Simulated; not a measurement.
## Notes on SbOF

```yaml
crystal:
  lattice:
    - [8.93185, 0.00000, 0.00000]
    - [0.00000, 4.12619, 0.00000]
    - [0.00000, 0.00000, 5.51936]
  atoms:
    - { symbol: O, position: [0.05420, 0.75000, 0.09030] }
    - { symbol: O, position: [0.44580, 0.25000, 0.59030] }
    - { symbol: O, position: [0.55420, 0.75000, 0.40970] }
    - { symbol: O, position: [0.94580, 0.25000, 0.90970] }
    - { symbol: F, position: [0.26620, 0.25000, 0.04730] }
    - { symbol: F, position: [0.23380, 0.75000, 0.54730] }
    - { symbol: F, position: [0.76620, 0.25000, 0.45270] }
    - { symbol: F, position: [0.73380, 0.75000, 0.95270] }
    - { symbol: Sb, position: [0.07071, 0.25000, 0.21242] }
    - { symbol: Sb, position: [0.42929, 0.75000, 0.71242] }
    - { symbol: Sb, position: [0.57071, 0.25000, 0.28758] }
    - { symbol: Sb, position: [0.92929, 0.75000, 0.78758] }
```

Method: PBE, no spin polarisation; PAW, plane waves to 420 eV, 3×6×5 Γ-centred mesh, fermi-dirac occupations (width 0.1 eV), atoms fixed.

Electronic structure: The gap is 3.30 eV, indirect (the least direct gap found is 3.56 eV). A semilocal functional usually gives too small a gap.
Stress: The pressure is 3.4 GPa (compression positive), so with the atoms held at these fractions the cell would first expand. The principal stresses 2.9, 3.4, 4.0 GPa differ, so its shape would change too.
Contacts: F–Sb at 1.97 Å: least valence density 0.75 e/Å³ and ELF 0.23 there. O–Sb at 2.01 Å: least valence density 0.78 e/Å³ and ELF 0.31 there. These are pseudo-fields; inside the PAW spheres they differ from the all-electron ones.
Forces: The largest is on Sb11 (and as large on other atoms): 0.49 eV/Å, components (-0.17, 0.00, -0.46). It makes 137° with the line to a nearest neighbour, F7 at 1.97 Å, pointing away from it.

Origin: a database entry at a rescaled volume. Caveats: no spin-orbit coupling, which can shift this gap by tenths of an eV.

Timing: the run behind this (12 atoms in its input) needed 7 min (wall time) on one thread (processor not recorded). The program was a development build.
